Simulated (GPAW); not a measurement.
A run of GPAW 26.7.0 is set up as follows.

File run.py:

```python
from ase import Atoms
from ase.calculators.mixing import SumCalculator
from ase.filters import FrechetCellFilter
from ase.io import write
from ase.optimize import LBFGS
from dftd3.ase import DFTD3
from gpaw import GPAW, PW

atoms = Atoms(['Sc', 'F', 'F', 'F'],
              cell=[[4.01245, 0.0, 0.0],
                    [0.0, 4.01245, 0.0],
                    [0.0, 0.0, 4.01245]],
              scaled_positions=[[0.0, 0.0, 0.0],
                                [0.0, 0.0, 0.5],
                                [0.0, 0.5, 0.0],
                                [0.5, 0.0, 0.0]],
              pbc=True)

calc = GPAW(mode=PW(800),
            xc='revPBE',
            kpts={'size': (7, 7, 7), 'gamma': True},
            occupations={'name': 'fermi-dirac', 'width': 0.05},
            nbands=30,
            convergence={'density': 1e-05, 'forces': 0.0001},
            maxiter=150,
            txt='gpaw.txt')
atoms.calc = SumCalculator([calc, DFTD3(method='revpbe', damping='d3bj')])
opt = LBFGS(FrechetCellFilter(atoms), trajectory='relax.traj', logfile='-')
done = opt.run(fmax=0.02, steps=60)
calc.write('gs.gpw')
write('result.traj', atoms)
print('Converged:', done)
print('Cell:', atoms.cell.cellpar().round(4))
print('Volume:', round(atoms.get_volume(), 4))
print(atoms.get_scaled_positions().round(5))
```

Potentials or basis: the program's PAW data sets (release 1.2.1) made for this functional, pw.

Run with:

```bash
$ OMP_NUM_THREADS=1 python run.py
```

**Question.** What does it give for the band gap on the k mesh?

**Answer.** 6.26 eV, indirect (least direct gap 6.74 eV).

**Question.** Predict the space group after relaxing (to 0.05 Å).

**Answer.** Pm-3m (No. 221).

**Question.** Estimate the dispersion energy per atom.

**Answer.** -0.176 eV.

Final structure:
```
Sc F
1.0
     4.04871    0.00000    0.00000
     0.00000    4.04871    0.00000
     0.00000    0.00000    4.04871
Sc F
1 3
Direct
  0.00000 0.00000 0.00000
  0.00000 0.00000 0.50000
  0.00000 0.50000 0.00000
  0.50000 0.00000 0.00000
```

Caveat: the real-space grid changes only in steps as the cell moves; an odd mesh through Γ misses points on the zone boundary, where band edges often lie. Zero-point motion and thermal expansion aren't in these numbers.

Time and hardware: the revPBE+D3(BJ) cell relaxation behind this (4 atoms in its input) took 82 s (wall time) on one thread of Arm Neoverse V2. The host was shared with other jobs, which can slow a run.
